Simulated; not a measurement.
TiGe2: Field gradients at the nuclei

The cell is an entry of the Crystallography Open Database (COD) whose atoms were relaxed with PBE, the cell held.

```cif
data_TiGe2
_symmetry_space_group_name_H-M 'Fddd:1'
_symmetry_Int_Tables_number 70
_cell_length_a 5.0300
_cell_length_b 8.5940
_cell_length_c 8.8640
_cell_angle_alpha 90.000
_cell_angle_beta 90.000
_cell_angle_gamma 90.000
loop_
_atom_site_label
_atom_site_type_symbol
_atom_site_symmetry_multiplicity
_atom_site_Wyckoff_symbol
_atom_site_fract_x
_atom_site_fract_y
_atom_site_fract_z
Ti Ti 8 a 0.0000 0.0000 0.0000
Ge Ge 16 g 0.5000 0.5000 0.6700
```

One atom of each set is listed; the run and its k-mesh use a cell of 6 atoms with edges of 6.17, 5.10, 4.98 Å.

Method: Kohn–Sham DFT, PBE, plane waves and PAW, scalar-relativistic, 420 eV cutoff, Γ-centred 12×12×12 k-points, Fermi–Dirac smearing 0.05 eV.

V_zz is the principal component of the electric field gradient with the largest magnitude, η = (V_xx − V_yy)/V_zz and C_Q = eQV_zz/h. ν_Q = 3|C_Q|/[2I(2I − 1)].

Ti-49: I = 7/2, Q = 247.0 mb; Ge-73: I = 9/2, Q = -196.0 mb. Q values from Pyykkö, Mol. Phys. 116, 1328 (2018).

| site | atoms | first shell | C_Q (MHz) | η | ν_Q (MHz) |
| --- | --- | --- | --- | --- | --- |
| Ti | 2 | 10 Ge at 2.59–2.93 Å | -19.9 | 0.66 | 1.42 |
| Ge | 4 | 5 Ti at 2.59–2.93 Å, 9 Ge at 2.61–3.33 Å | 56.7 | 0.26 | 2.36 |

At this cell the PBE pressure is 2.9 GPa (principal stresses up to 8 GPa in size), so it isn't the equilibrium cell of PBE. With no gap above 0.1 eV, as in a metal, the gradients converge slowly in k; expect changes of a tenth or more on a denser mesh.

The run behind this (6 atoms in its input) needed 2.2 min on one thread of Intel Xeon Platinum 8488C (Sapphire Rapids), with a peak memory of 1.4 GiB. Launch command: `dft run input.yaml --threads 1 --pin off --max-ram 3072MiB --backend cpu --events-out ev --progress --plain --runs-dir out`. The host was shared with other jobs. The program was a development build.
